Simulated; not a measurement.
**HfRu: uniaxial strain along c**

An exercise on one series of results from a longer session: the logs are not shown, and one member is left open.

Computed with an electronic-structure code (DFT PBEsol, scalar-relativistic, plane waves, PAW, unless a step's input says otherwise).

2 further runs of the same task are left out: 2 set aside as unsound or not needed.

### The system as given

The structure is cubic, space group Pm-3m (No. 221). Conventional cell: a = 3.209 Å, b = 3.209 Å, c = 3.209 Å, α = 90.00°, β = 90.00°, γ = 90.00°. Around Hf (site symmetry m-3m) lie 8 Ru at 2.78 Å. Ru (site symmetry m-3m) has 8 Hf at 2.78 Å in its first shell of neighbours.

As a file:

```cif
data_structure
_symmetry_space_group_name_H-M 'Pm-3m'
_symmetry_Int_Tables_number 221
_cell_length_a 3.2088
_cell_length_b 3.2088
_cell_length_c 3.2088
_cell_angle_alpha 90.000
_cell_angle_beta 90.000
_cell_angle_gamma 90.000
_cell_volume 33.04
loop_
_atom_site_label
_atom_site_type_symbol
_atom_site_symmetry_multiplicity
_atom_site_Wyckoff_symbol
_atom_site_fract_x
_atom_site_fract_y
_atom_site_fract_z
_atom_site_occupancy
Hf1 Hf 1 a 0.00000 0.00000 0.00000 1
Ru1 Ru 1 b 0.50000 0.50000 0.50000 1
```

This cell was relaxed beforehand with the same method: volume 16.52 Å³/atom, gap on the mesh none (metal).

The unstrained cell comes from an earlier run at this level (2 atoms, E(σ→0) -21416.0481 eV, gap none (metal)).

Set-up of the first run:

input.yaml

```yaml
crystal:
  lattice:
    - [3.2167897277, 0.0, 0.0]
    - [0.0, 3.2167897277, 0.0]
    - [0.0, 0.0, 3.1766801301]
  atoms:
    - { symbol: Hf, position: [0.0, 0.0, 0.0] }
    - { symbol: Ru, position: [0.5, 0.5, 0.5] }
basis:
  ecutwfc: 420
kpoints:
  mp_grid: { grid: [16, 16, 16] }
hamiltonian:
  xc: pbesol
scf:
  occupations: { method: gaussian, width: 0.1 }
output:
  forces: true
  stress: true
  eigenvalues: true
relax:
  adjacent_minimum: "off"
  f_tol: 0.008
  max_steps: 40
  cell: { stress_tol: 0.015, fix: [c, angles] }
```

On the command line:

```console
$ dft run input.yaml --threads 1 --pin off --max-ram 2560MiB --backend cpu --events-out ev --progress --plain --runs-dir out
```

Among the steps run: Strain -1.0 %; Strain +1.0 %; Strain -2.0 %; Strain +2.0 %; Strain -3.0 %; At +3.0 %.

One table of the session follows, with a row left open; its other results are not shown here.

Lengths are those of the vectors of the cell that was run; stresses in GPa:

| strain (%) | ΔE (meV/atom) | a (Å) | b (Å) | c (Å) |
| --- | --- | --- | --- | --- |
| -3.0 | 16.8 | 3.231 | 3.231 | 3.113 |
| -2.0 | 7.3 | 3.223 | 3.223 | 3.145 |
| -1.0 | 1.8 | 3.216 | 3.216 | 3.177 |
| +0.0 | 0.0 | 3.209 | 3.209 | 3.209 |
| +1.0 | ? | ? | ? | ? |
| +2.0 | 6.8 | 3.194 | 3.194 | 3.273 |
| +3.0 | 14.8 | 3.186 | 3.186 | 3.305 |

Estimate the missing values for strain (%) = +1.0.

Worked estimate for «ΔE (meV/atom)». A straight line through the neighbours (0.0, 0.0) and (2.0, 6.8) gives 0.0 + (6.8 − 0.0) × (1.0 − 0.0) / (2.0 − 0.0) = 3.4; a parabola fitted to 4 rows on both sides gives 1.8.

As computed: ΔE (meV/atom): 1.7; a (Å): 3.201; b (Å): 3.201; c (Å): 3.241. In «ΔE (meV/atom)» the line misses by +1.7 and the parabola by +0.1.

ΔE is over the unstrained cell. Stress in GPa, positive in compression, on the Cartesian axes of the input. 

Wall-clock times with 2 atoms in the input: PBEsol single point, 7.7 s; PBEsol cell relaxation (7 runs), 26 to 29 s each. They ran on one thread of various AMD EPYC and Arm Neoverse processors. The times give a sense of scale, and aren't a controlled comparison. The hosts were shared, so the times are rough. The program was a development build.
